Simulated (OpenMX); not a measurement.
Crystal: NbRu.

```xyz
2
Lattice="3.1840 0.0000 0.0000 0.0000 3.1840 0.0000 0.0000 0.0000 3.1840" Properties=species:S:1:pos:R:3 pbc="T T T"
Ru    1.5920    1.5920    1.5920
Nb    0.0000    0.0000    0.0000
```

| Item | Value |
| --- | --- |
| Program | OpenMX 3.8.5 |
| Task | single point |
| Functional | PBE |
| Potentials or basis | OpenMX 2013 PBE set, Ru7.0-s3p2d2, Nb7.0-s3p2d2, grid cutoff 350 Ry |
| k mesh | 9 × 9 × 9 |
| Occupations | fermi-dirac, width 0.05 eV |
| Spin | no spin polarisation |

On this cell: pressure 2.4 GPa; largest force zero by symmetry; band gap on the k mesh none (metal or under the smearing width).

The same run follows on a disturbed copy (atoms moved at random, drawn with an rms of 0.05 Å):

```
Ru Nb
1.0
     3.18400    0.00000    0.00000
     0.00000    3.18400    0.00000
     0.00000    0.00000    3.18400
Ru Nb
1 1
Direct
  0.50359 0.50824 0.50945
  0.00849 0.99990 0.00095
```

What changes?

The energy (extrapolated to zero smearing) moves by +1.7 meV/atom; pressure 2.4 GPa; largest force 0.170 eV/Å; band gap on the k mesh none (metal or under the smearing width).

Forces in eV/Å, atoms in the order of the input:
```
Ru   0.067 -0.115 -0.098
Nb  -0.070  0.107  0.112
```

The forces don't sum to zero, so they hold noise of the program's grid.

Caveats: the basis of atomic orbitals isn't converged, which shifts pressures, moduli and gaps.

Of two timed runs behind this (PBE single point; inputs of 2 atoms), the shorter took 93 s of wall time and the longer 97 s, on one thread of Arm Neoverse V2. Launch command: `openmx NbRu.dat -nt 1 > NbRu.std`. The hosts were shared, so the times are rough.
